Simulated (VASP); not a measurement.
**NiO2 under changes of volume**

One of the cells (16.149 Å³/atom); the others are scaled copies at fixed shape and fractional positions:

```
CELL_PARAMETERS angstrom
1.41141 0.81488 7.02048
-1.41141 0.81488 7.02048
0.00000 -1.62976 7.02048
ATOMIC_POSITIONS crystal
Ni 0.00000 0.00000 0.00000
O 0.37879 0.37879 0.37879
O 0.62121 0.62121 0.62121
```

The cell comes from a database or a generator and needn't be the stable form of this composition.

```yaml
Program: VASP 6.6.1
Functional: PBE
Potentials_or_basis: VASP PAW PBE potentials, release 64 (Ni, O)
Cutoff: 520 eV
k_mesh: 11 × 11 × 11
Occupations: fermi-dirac, width 0.05 eV
Spin: collinear spin, ferromagnetic start
Starting_moments: "[1.0, 0.0, 0.0] μB"
```

```csv
volume (Å³/atom),energy over the lowest point (meV/atom),pressure (GPa),gap on the mesh (eV),largest force (eV/Å)
14.882,34.46,10.3,1.40,0.962
15.199,17.12,6.9,1.37,0.629
15.516,6.02,4.0,1.33,0.323
16.149,0.00,-1.1,1.27,0.218
16.466,3.97,-3.2,1.23,0.456
16.782,?,?,?,?
```

Task: What does the run at 16.782 Å³/atom give?

Result: Energy over the lowest point 11.94 meV/atom; pressure -5.1 GPa; gap on the mesh 1.21 eV; largest force 0.676 eV/Å.

Worked out: A Birch-Murnaghan fit of order 3 (a polynomial in V^(-2/3)) to the other rows has its minimum at 16.02 Å³/atom with B0 = V·E''(V) = 120 GPa and B' = 4.5 at fixed shape and positions, which overstates the stiffness. It gives 11.93 meV/atom at 16.782 Å³/atom, against the run's 11.94, and -dE/dV = -5.0 GPa, against -5.1. A straight line through the other rows of the gap, of slope -1.67 eV per unit of ln V, extrapolates to 1.20 eV, against the run's 1.21.

Energies are extrapolated to zero smearing.

Caveats: an odd mesh through Γ misses points on the zone boundary, where band edges often lie.

Run times: 6 timed runs behind this (PBE equation of state; inputs of 3 atoms) took 11 to 13 min of wall time each (median 12 min), on one MPI rank of Intel Xeon 6975P-C (Granite Rapids). Launch command: `mpirun -np 1 vasp_std > vasp.out`. The hosts were shared, so the times are rough.
